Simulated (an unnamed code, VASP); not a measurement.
## NbH2 in VASP and in the unnamed code

```
Nb H
1.0
     0.00000    2.25067    2.25067
     2.25067    0.00000    2.25067
     2.25067    2.25067    0.00000
Nb H
1 2
Cartesian
  0.0000 0.0000 0.0000
  3.3760 3.3760 3.3760
  1.1253 1.1253 1.1253
```

Change from the starting cell: volume scaled by 0.96.

Alike in both runs: task single point; functional PBE; k mesh 10 × 10 × 10; occupations fermi-dirac, width 0.05 eV; no spin polarisation.

|  | VASP | unnamed code |
| --- | --- | --- |
| version | VASP 6.6.1 | unnamed code |
| potentials or method | VASP PAW PBE potentials, release 64 (Nb_sv, H) | unnamed-code PAW |
| plane-wave cutoff (eV) | 520 | 420 |
| valence electrons in the cell | 15 | 15 |

```tsv
	VASP	unnamed code	unnamed code less VASP
gap on the k mesh at the Fermi level (eV)	none	none	-
pressure (GPa)	7.0	7.5	+0.50
```

A gap of «none» marks a metal or a gap that the smearing closes.

Run times:

- unnamed code: 1.2 s of wall time on 2 threads of an Arm Neoverse N1, started by `dft run input.yaml --threads 2 --pin off --max-ram 5120MiB --backend cpu --events-out ev --progress --plain --runs-dir out`.

Each time is that of a single run on a host shared with other jobs, which can slow it. A time includes anything else that the run computed. The unnamed code was a development build.
